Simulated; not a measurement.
HfTc, DFT, PBEsol, all-electron LAPW, scalar-relativistic, run on 1 thread of Intel(R) Xeon(R) Platinum 8488C (Sapphire Rapids) on a shared host.

The cell comes from COD entry 1523439, which wasn't checked; take it as a given geometry. The listed cell was then made from it by scaling, straining or moving an atom.

Command: `dft run input.yaml --threads 1 --pin off --max-ram 3072MiB --backend cpu --events-out ev --progress --plain --runs-dir out`

```yaml
crystal:
  lattice:
    - [3.27, -0.01635, -0.01635]
    - [-0.01635, 3.27, -0.01635]
    - [-0.01635, -0.01635, 3.27]
  atoms:
    - { symbol: Hf, position: [0.0, 0.0, 0.0] }
    - { symbol: Tc, position: [0.5, 0.5, 0.5] }
kpoints:
  mp_grid: { grid: [13, 13, 13] }
  band_path:
    path:
      - [0.0, 0.0, 0.0]
      - [0.5, 0.0, 0.0]
      - [0.5, -0.5, 0.5]
      - [0.4901240068, -0.5098759932, 0.4901240068]
      - [0.4901240068, 0.4901240068, 0.4901240068]
      - [0.0, 0.0, 0.0]
      - [0.5, -0.5, 0.0]
    npoints: 5
scf:
  occupations: { method: fermi_dirac, width: 0.05 }
hamiltonian:
  xc: pbesol
  pseudopotentials: { kind: all_electron, lapw: { basis_error: 0.0005 } }
output:
  forces: true
  stress: true
  eigenvalues: true
```

Problem. How large is the problem that the program sets up?

Solution. 231 irreducible k-points, 377 plane waves at Γ, 44 bands.

Problem. Estimate the wall time and the peak memory.

Solution. 100 s of wall time for 10 SCF iterations, with a peak of 1 GiB. Times on shared machines scatter by tens of per cent.
